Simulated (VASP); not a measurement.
AgAu:

```
Au Ag
1.0
     2.93517    0.00000    0.00000
    -1.46758    2.54193    0.00000
     0.00000    0.00000    4.69691
Au Ag
1 1
Direct
  0.66667 0.33333 0.00000
  0.00000 0.00000 0.50000
```

The cell comes from a database or a generator and needn't be the stable form of this composition.

```yaml
Program: VASP 6.6.1
Task: single point
Functional: PBEsol
Potentials_or_basis: VASP PAW PBE potentials, release 64 (Au, Ag)
Cutoff: 520 eV
k_mesh: 10 × 10 × 6
Occupations: fermi-dirac, width 0.05 eV
Spin: no spin polarisation
```

On this cell: pressure -5.1 GPa; largest force under 0.003 eV/Å; band gap on the k mesh none (metal or under the smearing width).

The same run follows on a disturbed copy (atoms moved at random, drawn with an rms of 0.05 Å):

```
CELL_PARAMETERS angstrom
2.93517 0.00000 0.00000
-1.46758 2.54193 0.00000
0.00000 0.00000 4.69691
ATOMIC_POSITIONS crystal
Au 0.66103 0.31770 0.99729
Ag 0.02031 0.01576 0.50354
```

Question: What does the disturbed cell give?

Answer: The energy (extrapolated to zero smearing) moves by +2.8 meV/atom; pressure -5.0 GPa; largest force 0.200 eV/Å; band gap on the k mesh none (metal or under the smearing width).

Forces on the atoms (eV/Å):
```
Au   0.037  0.063  0.186
Ag  -0.037 -0.063 -0.186
```

Stress tensor (GPa, compression positive):
```
-5.16  0.20  0.05
 0.20 -6.15  0.10
 0.05  0.10 -3.55
```

Caveats: the PAW data sets were made with another functional, which shifts forces and pressure a little.

Run times: of two timed runs behind this (PBEsol single point; inputs of 2 atoms), the shorter needed 20 s of wall time and the longer 1.7 min, on one MPI rank of Intel Xeon Platinum 8259CL (Skylake/Cascade Lake). Launch command: `mpirun -np 1 vasp_std > vasp.out`. The hosts were shared, so the times are rough.
